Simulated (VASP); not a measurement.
Crystal: HfTeSe.

```xyz
3
Lattice="3.8840 0.0000 0.0000 -1.9420 3.3637 0.0000 0.0000 0.0000 6.7696" Properties=species:S:1:pos:R:3 pbc="T T T"
Hf    0.0000    0.0000    6.6461
Te    1.9420    1.1212    1.6972
Se    0.0000    2.2424    5.1958
```

The cell comes from a database or a generator and needn't be the stable form of this composition.

| Property | Result |
| --- | --- |
| Program | VASP 6.6.1 |
| Task | relaxation of cell and atoms |
| Functional | PBEsol |
| Potentials or basis | VASP PAW PBE potentials, release 64 (Hf_pv, Te, Se) |
| Cutoff | 600 eV |
| k mesh | 6 × 6 × 3 |
| Occupations | fermi-dirac, width 0.05 eV |
| Spin | no spin polarisation |

At the start: pressure -2.0 GPa; volume 29.48 Å³/atom.

Task: How do energy, volume and symmetry change on relaxing?

Result: Over 23 steps the energy falls by 19.0 meV/atom and the volume is 26.84 Å³/atom (-8.9 %); space group P3m1 (No. 156, to 0.05 Å).

Step by step:
```csv
step,energy change (eV),largest force (eV/Å),pressure (GPa),volume (Å³)
1,0.0000,0.1287,-1.97,88.44
2,-0.0208,0.5606,1.67,83.86
3,-0.0261,0.4178,0.46,85.23
4,-0.0418,0.2478,0.28,84.55
5,-0.0423,0.2273,0.25,84.42
6,-0.0442,0.0136,-0.49,84.91
7,-0.0444,0.0537,-0.35,84.82
8,-0.0457,0.1187,-0.09,84.31
9,-0.0459,0.1700,0.05,84.04
10,-0.0470,0.1639,0.06,83.78
11,-0.0501,0.1460,0.09,83.01
12,-0.0548,0.1088,0.20,81.47
13,-0.0533,0.0391,0.65,78.42
14,-0.0562,0.0924,0.38,80.34
15,-0.0531,0.2121,-1.04,81.29
16,-0.0569,0.0310,-0.06,80.63
17,-0.0571,0.0268,0.01,80.55
18,-0.0571,0.0146,-0.01,80.57
19,-0.0571,0.0128,0.02,80.54
20,-0.0571,0.0090,0.01,80.55
21,-0.0571,0.0052,-0.04,80.57
22,-0.0571,0.0055,-0.02,80.56
23,-0.0571,0.0035,-0.02,80.53
```

Final structure:
```
CELL_PARAMETERS angstrom
3.77454 0.00000 0.00000
-1.88727 3.26884 0.00000
0.00000 0.00000 6.52668
ATOMIC_POSITIONS crystal
Hf 0.00000 0.00000 0.98076
Te 0.66667 0.33333 0.26772
Se 0.33333 0.66667 0.75152
```

Caveat: the PAW data sets were made with another functional, which shifts forces and pressure a little; this functional lacks dispersion, which binds the layers, so the pressure and a relaxed spacing across them are unreliable.

Time and hardware: the PBEsol cell relaxation behind this (3 atoms in its input) needed 4.9 min of wall time on one MPI rank of Intel Xeon Platinum 8375C (Ice Lake). The command was `mpirun -np 1 vasp_std > vasp.out`. The host was shared with other jobs, which can slow a run.
